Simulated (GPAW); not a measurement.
# InTe (Fm-3m) in GPAW: elastic constants with LDA

Aim: the elastic constants of InTe with LDA.

Everything below comes from runs of GPAW 26.7.0. Logs are shortened: lines on timing, memory, paths and dates and some standing lists are left out, and cuts for length are marked. The log counts tension as positive stress, the text compression.

## (1) Starting point

Symmetry: Fm-3m, No. 225, cubic system. The conventional cell has a = 6.160 Å, b = 6.160 Å, c = 6.160 Å, α = 90.00°, β = 90.00°, γ = 90.00°. Te (site symmetry m-3m) is surrounded by 6 In at 3.08 Å. In (site symmetry m-3m) has 6 Te at 3.08 Å as nearest neighbours.

## (2) Elastic constants, LDA, 29.22 Å³/atom

File run.py:

```python
import json
import numpy as np
import spglib
from ase.constraints import FixSymmetry
from ase.io import read, write
from ase.optimize import BFGS
from ase.stress import full_3x3_to_voigt_6_stress, voigt_6_to_full_3x3_strain, voigt_6_to_full_3x3_stress
from ase.units import GPa
from gpaw import GPAW, PW, setup_paths

setup_paths.insert(0, '.')

atoms = read('POSCAR')

calc = GPAW(mode=PW(780),
            xc='LDA',
            kpts={'size': (7, 7, 7), 'gamma': True},
            occupations={'name': 'fermi-dirac', 'width': 0.05},
            nbands=18,
            convergence={'density': 1e-06, 'eigenstates': 1e-09},
            maxiter=60,
            txt='gpaw.txt')
atoms.calc = calc
atoms.set_constraint(FixSymmetry(atoms))
BFGS(atoms, trajectory='relax.traj', logfile='-').run(fmax=0.005, steps=40)
atoms.set_constraint()
energy = atoms.get_potential_energy()
forces = atoms.get_forces()
stress = atoms.get_stress()
calc.write('gs.gpw')
write('result.traj', atoms)
print('Cell:', atoms.cell.cellpar().round(4))
print(atoms.get_scaled_positions().round(5))

gpts = tuple(int(n) for n in calc.get_number_of_grid_points())
cell = atoms.cell[:].T
dataset = spglib.get_symmetry((atoms.cell[:], atoms.get_scaled_positions(), atoms.numbers), symprec=1e-4)
rotations = [cell @ w @ np.linalg.inv(cell) for w in dataset['rotations']]
strains, clamped, relaxed = [], [], []
for v in [0, 3]:
    for e in (-0.005, 0.005):
        voigt = np.zeros(6)
        voigt[v] = e
        F = voigt_6_to_full_3x3_strain(voigt)
        a = atoms.copy()
        a.set_cell(atoms.cell[:] @ F, scale_atoms=True)
        c = GPAW(mode=PW(780),
                 xc='LDA',
                 kpts={'size': (7, 7, 7), 'gamma': True},
                 occupations={'name': 'fermi-dirac', 'width': 0.05},
                 nbands=18,
                 convergence={'density': 1e-06, 'eigenstates': 1e-09},
                 maxiter=60,
                 gpts=gpts,
                 txt=f'strain-{v}{e:+.3f}.txt')
        a.calc = c
        s0 = s1 = a.get_stress() - stress
        BFGS(a, logfile=None).run(fmax=0.003, steps=25)
        s1 = a.get_stress() - stress
        print(v, e, 'clamped', (s0 / GPa).round(3), 'relaxed', (s1 / GPa).round(3), flush=True)
        for R in rotations:  # images under the point group
            eps = R @ (F - np.eye(3)) @ R.T
            strains.append(full_3x3_to_voigt_6_stress(eps) * [1, 1, 1, 2, 2, 2])
            for s, rows in ((s0, clamped), (s1, relaxed)):
                rows.append(full_3x3_to_voigt_6_stress(R @ voigt_6_to_full_3x3_stress(s) @ R.T))

C0, C = (np.linalg.lstsq(np.array(strains), np.array(s), rcond=None)[0].T / GPa for s in (clamped, relaxed))
print('Clamped-ion Cij (GPa):')
print(C0.round(1))
print('Relaxed-ion Cij (GPa):')
print(C.round(1))
json.dump({'clamped': C0.tolist(), 'relaxed': C.tolist()}, open('elastic.json', 'w'))
```

File POSCAR:

```
InTe
1.0
    0.0000000000      3.0800000000      3.0800000000
    3.0800000000      0.0000000000      3.0800000000
    3.0800000000      3.0800000000      0.0000000000
Te In
1 1
Direct
    0.5000000000      0.5000000000      0.5000000000
    0.0000000000      0.0000000000      0.0000000000
```

Potentials or basis: PAW data sets generated in the run's folder for this functional, pw.

Run with:

```sh
$ gpaw-setup -f LDA In Te
$ OMP_NUM_THREADS=1 python run.py
```

gpaw.txt:

```text
__  _  _
 | _ |_)|_||  |
 |__||  | ||/\| - 26.7.0

Input parameters:
  mode=PW(ecut=780.0),
  convergence={'density': 1e-06, 'eigenstates': 1e-09},
  kpts=MonkhorstPack(size=(7, 7, 7), gamma=True),
  maxiter=60,
  nbands=18,
  occupations=Occupations(name='fermi-dirac', width=0.05),
  xc=XC(name='LDA')

Diagonalizing LCAO Hamiltonian
Converting LCAO to pw mode

                Te

       In

Atoms  # Å, Bohr magnetons
|   | symbol |        x |        y |        z |    initial magnetic moments |
|---|--------|----------|----------|----------|-----------------------------|
| 0 |     Te | 3.080000 | 3.080000 | 3.080000 | ( 0.0000,  0.0000,  0.0000) |
| 1 |     In | 0.000000 | 0.000000 | 0.000000 | ( 0.0000,  0.0000,  0.0000) |

Unit cell  # Å
| periodic |        x |        y |        z |  lengths |    angles |
|----------|----------|----------|----------|----------|-----------|
|      yes | 0.000000 | 3.080000 | 3.080000 | 4.355778 | 60.000000 |
|      yes | 3.080000 | 0.000000 | 3.080000 | 4.355778 | 60.000000 |
|      yes | 3.080000 | 3.080000 | 0.000000 | 4.355778 | 60.000000 |

Number of symmetries: 48
Symmetry operations  # r_c * U_cc + t_c -> r_c
|    | kind |            matrix            |
|----|------|------------------------------|
|  0 |  σ   |  1, 0, 0,  1, 0,-1,  1,-1, 0 |
|  1 |  C2  |  1, 0, 0,  1,-1, 0,  1, 0,-1 |
|  2 |  E   |  1, 0, 0,  0, 1, 0,  0, 0, 1 |
|  3 |  σ   |  1, 0, 0,  0, 0, 1,  0, 1, 0 |
|  4 |  C4  |  1, 0,-1,  1, 0, 0,  1,-1, 0 |
|  5 |  S6  |  1, 0,-1,  1,-1, 0,  1, 0, 0 |
|  6 |  σ   |  1, 0,-1,  0, 1,-1,  0, 0,-1 |
|  7 |  C3  |  1, 0,-1,  0, 0,-1,  0, 1,-1 |
|  8 |  S6  |  1,-1, 0,  1, 0, 0,  1, 0,-1 |
|  9 |  C4  |  1,-1, 0,  1, 0,-1,  1, 0, 0 |
| 10 |  C3  |  1,-1, 0,  0,-1, 1,  0,-1, 0 |
| 11 |  σ   |  1,-1, 0,  0,-1, 0,  0,-1, 1 |
| 12 |  σ   |  0, 1, 0,  1, 0, 0,  0, 0, 1 |
| 13 |  C4  |  0, 1, 0,  0, 1,-1, -1, 1, 0 |
| 14 |  C3  |  0, 1, 0,  0, 0, 1,  1, 0, 0 |
| 15 |  S6  |  0, 1, 0, -1, 1, 0,  0, 1,-1 |
| 16 |  C2  |  0, 1,-1,  1, 0,-1,  0, 0,-1 |
| 17 |  σ   |  0, 1,-1,  0, 1, 0, -1, 1, 0 |
| 18 |  S4  |  0, 1,-1,  0, 0,-1,  1, 0,-1 |
| 19 |  C4  |  0, 1,-1, -1, 1, 0,  0, 1, 0 |
| 20 |  C3  |  0, 0, 1,  1, 0, 0,  0, 1, 0 |
| 21 |  σ   |  0, 0, 1,  0, 1, 0,  1, 0, 0 |
| 22 |  S6  |  0, 0, 1,  0,-1, 1, -1, 0, 1 |
| 23 |  C4  |  0, 0, 1, -1, 0, 1,  0,-1, 1 |
| 24 |  S4  |  0, 0,-1,  1, 0,-1,  0, 1,-1 |
| 25 |  C3  |  0, 0,-1,  0, 1,-1,  1, 0,-1 |
| 26 |  C2  |  0, 0,-1,  0,-1, 0, -1, 0, 0 |
| 27 |  S6  |  0, 0,-1, -1, 0, 0,  0,-1, 0 |
| 28 |  S4  |  0,-1, 1,  1,-1, 0,  0,-1, 0 |
| 29 |  C4  |  0,-1, 1,  0, 0, 1, -1, 0, 1 |
| 30 |  C2  |  0,-1, 1,  0,-1, 0,  1,-1, 0 |
| 31 |  σ   |  0,-1, 1, -1, 0, 1,  0, 0, 1 |
| 32 |  C3  |  0,-1, 0,  1,-1, 0,  0,-1, 1 |
| 33 |  S6  |  0,-1, 0,  0, 0,-1, -1, 0, 0 |
| 34 |  S4  |  0,-1, 0,  0,-1, 1,  1,-1, 0 |
| 35 |  C2  |  0,-1, 0, -1, 0, 0,  0, 0,-1 |
| 36 |  C2  | -1, 1, 0,  0, 1, 0,  0, 1,-1 |
| 37 |  S6  | -1, 1, 0,  0, 1,-1,  0, 1, 0 |
| 38 |  S4  | -1, 1, 0, -1, 0, 1, -1, 0, 0 |
| 39 |  C3  | -1, 1, 0, -1, 0, 0, -1, 0, 1 |
| 40 |  S6  | -1, 0, 1,  0, 0, 1,  0,-1, 1 |
| 41 |  C2  | -1, 0, 1,  0,-1, 1,  0, 0, 1 |
| 42 |  C3  | -1, 0, 1, -1, 1, 0, -1, 0, 0 |
| 43 |  S4  | -1, 0, 1, -1, 0, 0, -1, 1, 0 |
| 44 |  C2  | -1, 0, 0,  0, 0,-1,  0,-1, 0 |
| 45 |  i   | -1, 0, 0,  0,-1, 0,  0, 0,-1 |
| 46 |  σ   | -1, 0, 0, -1, 1, 0, -1, 0, 1 |
| 47 |  C2  | -1, 0, 0, -1, 0, 1, -1, 1, 0 |

BZ-sampling:
  Number of BZ points: 343
  Number of IBZ points: 20

  Monkhorst-Pack size: [7, 7, 7]
  Monkhorst-Pack shift: [0, 0, 0]

K-points  # in reciprocal-cell coordinates
|     |                                coordinates |     weight |
|-----|--------------------------------------------|------------|
|   0 | (  0.00000000,   0.00000000,   0.00000000) | 0.00291545 |
|   1 | (  0.14285714,   0.14285714,   0.00000000) | 0.01749271 |
|   2 | (  0.14285714,   0.14285714,   0.14285714) | 0.02332362 |
|   3 | (  0.28571429,   0.14285714,   0.14285714) | 0.03498542 |
|   4 | (  0.28571429,   0.28571429,   0.00000000) | 0.01749271 |
|   5 | (  0.28571429,   0.28571429,   0.14285714) | 0.06997085 |
|   6 | (  0.28571429,   0.28571429,   0.28571429) | 0.02332362 |
|   7 | (  0.42857143,  -0.28571429,  -0.28571429) | 0.03498542 |
|   8 | (  0.42857143,   0.28571429,  -0.42857143) | 0.13994169 |
|   9 | (  0.42857143,   0.28571429,  -0.28571429) | 0.06997085 |
| ... |                                            |            |
|  19 | (  0.42857143,   0.42857143,   0.42857143) | 0.02332362 |

Plane wave coefficients: 2906
Cutoff: 780.0 eV

Spin-components: 1 (collinear spins)
Bands:           18
Projectors:      11
Spin-degeneracy: 2
Datatype:        complex128

Parallelization:
  kpt:    1
  domain: 1
  band:   1

Density:
  Valence electrons: 19.0
  Components: 1
  Grid points: [30 30 30]
  Charge: 0.0  # |e|

Potential:
  Grid points: [30 30 30]

species:
  Te:
    name:    Tellurium
    Z:       52.0
    valence: 6
    core:    46
    charge:  0.0  # [|e|]
    compensation charges:
      type: gauss
      rc: 0.36  # [Å]
      lmax: 2
    cutoffs:
      filter: 2.09  # [Å]
      core: 3.17  # [Å]
    projectors
    | kind |    occ | energy [eV] | rcut [Å] |
    |------|--------|-------------|----------|
    |   5s |  2.000 |     -15.337 |    1.180 |
    |   5p |  4.000 |      -6.113 |    1.196 |
    |    s |        |      11.875 |    1.180 |
    |    p |        |      21.098 |    1.196 |
    |    d |        |       0.000 |    1.238 |

    Using partial waves for Te as LCAO basis

  In:
    name:    Indium
    Z:       49.0
    valence: 13
    core:    36
    charge:  0.0  # [|e|]
    compensation charges:
      type: gauss
      rc: 0.36  # [Å]
      lmax: 2
    cutoffs:
      filter: 2.09  # [Å]
      core: 2.48  # [Å]
    projectors
    | kind |    occ | energy [eV] | rcut [Å] |
    |------|--------|-------------|----------|
    |   5s |  2.000 |      -8.474 |    1.185 |
    |   5p |  1.000 |      -2.700 |    1.244 |
    |   4d | 10.000 |     -18.723 |    1.148 |
    |    s |        |      18.738 |    1.185 |
    |    p |        |      24.512 |    1.244 |
    |    d |        |       8.489 |    1.148 |

    Using partial waves for In as LCAO basis

Reference energy: -344471.786565  # eV

eigensolver:
  PPCG
  Converge bands: occupied
  niter=2

density mixing:
  MSR1-Mixer
  Pratt-step length: 0.05
  Maximum mixing coefficient: 0.75
  Old densities: 10
  SVD Regularization: 0.005
  Good broyden scale: 1.0
  Trust region scale: 1.0
  Backstep threshold: 4.0
  History deletion threshold: 6.0
  Fourier metric: weight=20.0, sigma=0.015

occupation numbers:
  Fermi-Dirac:
    width: 0.0500  # eV

poisson solver:
  ecut: 6240.0  # eV

xc functional:
  name: None

convergence criteria:
- Maximum integral of absolute [dens]ity change: 1e-06 electrons / valence electron
- Maximum integral of absolute [eigenst]ate change: 1e-09 eV^2 / valence electron
- Maximum [total energy] change in last 3 cyles: 0.0005 eV / valence electron
maximum number of iterations: 60

SCF iterations
|iter     | |      energy | eigst |  dens |
|---------|-|-------------|-------|-------|
|iter:   1| |   -7.923272 | -0.27 |       |
|iter:   2| |   -7.915595 | -2.29 | -1.47 |
|iter:   3| |   -7.868692 | -2.53 | -1.50 |
|iter:   4| |   -7.868217 | -4.25 | -2.07 |
|iter:   5| |   -7.868217c| -4.74 | -2.62 |
|iter:   6| |   -7.868224c| -6.11 | -3.19 |
|iter:   7| |   -7.868225c| -7.64 | -4.21 |
|iter:   8| |   -7.868225c| -8.60 | -4.67 |
|iter:   9| |   -7.868225c| -9.25c| -5.83 |
|iter:  10| |   -7.868225c| -9.79c| -6.47c|

Converged in 10 steps
Energy contributions relative to reference atoms: (reference = -344471.786565)

Energy contributions:
  Kinetic:          18.211785
  Coulomb:         -17.123198
  Zero:              0.250345
  External:          0.000000
  Xc:               -9.201059
  Entropy:          -0.012196
  Spinorbit:         0.000000
  ----------------------------
  Free energy:      -7.874323
  Extrapolated:     -7.868225

dipole moment: (-20.905558, -20.905558, -20.905558)  # |e|*Ang

Fermi level: 6.298
Eigenvalues  # (at kpt = [0.000, 0.000, 0.000])
| band index |      eig [eV] | occ [0-2] |
|------------|---------------|-----------|
|          0 |        -8.177 |     2.000 |
|        ... |               |           |
|          2 |        -8.147 |     2.000 |
|          3 |        -8.147 |     2.000 |
|          4 |        -8.147 |     2.000 |
|          5 |        -6.323 |     2.000 |
|          6 |         3.944 |     2.000 |
|          7 |         4.709 |     2.000 |
[... 8 lines left out ...]
|         16 |        13.518 |     0.000 |
|         17 |        14.560 |     0.000 |

No gap
No difference between direct/indirect transitions

Forces  # eV/Ang
|       x |        y |       z |
|---------|----------|---------|
| 0.00000 | -0.00000 | 0.00000 |  # Te   0
| 0.00000 |  0.00000 | 0.00000 |  # In   1

Stress tensor  # eV/Ang^3
|        x |        y |        z |
|----------|----------|----------|
| 0.009994 | 0.000000 | 0.000000 |
| 0.000000 | 0.009994 | 0.000000 |
| 0.000000 | 0.000000 | 0.009994 |

# Writing to gs.gpw (mode='')
```

Run time: 3.4 min. Hardware: 1 thread of Arm Neoverse V2, shared host; peak memory 0.46 GiB.

What came out:

```
Free energy                                  : -7.8743 eV
Pressure after relaxing                      : -1.6 GPa
Band gap on the k mesh                       : none (metal or under the smearing width)
Elastic constants C11, C12, C44              : 58, 38, 6 GPa
Voigt bulk modulus                           : 45 GPa
Bulk modulus (Hill)                          : 45 GPa
Shear modulus (Hill)                         : 7 GPa
Young's modulus                              : 21 GPa
Poisson's ratio (from the elastic constants) : 0.42
```

Caveat: the density grid can change from cell to cell, which puts small steps into energies and stress; under pressure these are stress-strain coefficients; elastic constants of metals need much finer meshes, so these are rough.
